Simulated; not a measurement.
This input for FeS2 was spoiled on purpose:

```yaml
crystal:
  lattice:
    - [4.4391533398, 0.0, 0.0]
    - [0.0, 5.4096863113, 0.0]
    - [0.0, 0.0, 3.3898533719]
  atoms:
    - { symbol: Fe, position: [0.0, 0.0, 0.0], spin: 4.0, spin_axis: [0.0, 0.0, 1.0] }
    - { symbol: Fe, position: [0.5, 0.5, 0.5], spin: 4.0, spin_axis: [0.0, 0.0, 1.0] }
    - { symbol: S, position: [0.2062414645, 0.3751778809, 0.0] }
    - { symbol: S, position: [0.7937585355, 0.6248221191, 0.0] }
    - { symbol: S, position: [0.7062414645, 0.1248221191, 0.5] }
    - { symbol: S, position: [0.2937585355, 0.8751778809, 0.5] }
basis:
  ecutwfc: 420
  ecutrho_ratio: 4
kpoints:
  mp_grid: { grid: [6, 4, 8] }
hamiltonian:
  x: pbe
scf:
  occupations: { method: gaussian, width: 0.05 }
  max_iter: 80
output:
  forces: true
  stress: true
magnetization:
  noncollinear: true
  spin_orbit: true
```

Launched as:
```sh
dft run input.yaml --threads 4 --pin off --max-ram 7168MiB --backend cpu --events-out ev --progress --plain --runs-dir out
```

**Question.** What is wrong with it?

**Answer.** A misspelt key. Against the sound input: hamiltonian.xc: "xc" → "x" (the cap on iterations is only a precaution).

What the program printed:

```
Error: YAML parse error: error: line 19 column 3: unknown field `x`, expected one of xc, dispersion, noncollinear_xc, pseudopotentials, hubbard, deformation_potential_offset, integrals
  --> <input>:19:3
   |
```

The input was refused before any iteration. It ran for 0.02 s on 4 threads of Arm Neoverse V2, on a shared host, peak memory 0.022 GiB. The run before the change (PBE with spin–orbit coupling, 420 eV, 6×4×8 mesh) gave:

| run | P (GPa) | gap on the mesh (eV) | cell moment (μB) | largest force component (eV/Å) |
| --- | --- | --- | --- | --- |
| sound | 0.0 | 0.88 | 0.00 | 0.001 |

The two runs also differ in their start: the sound one had the moments 0.05, 0.05, 0.00, 0.00, 0.00, 0.00 μB typed, and went on from the state of an earlier run.

The chain of runs began from a cell as deposited in COD, expanded in volume.

Of that run: Semilocal functionals underestimate band gaps, commonly by a third or more. The starting moments died out; a magnetic state reached from other starts isn't excluded.
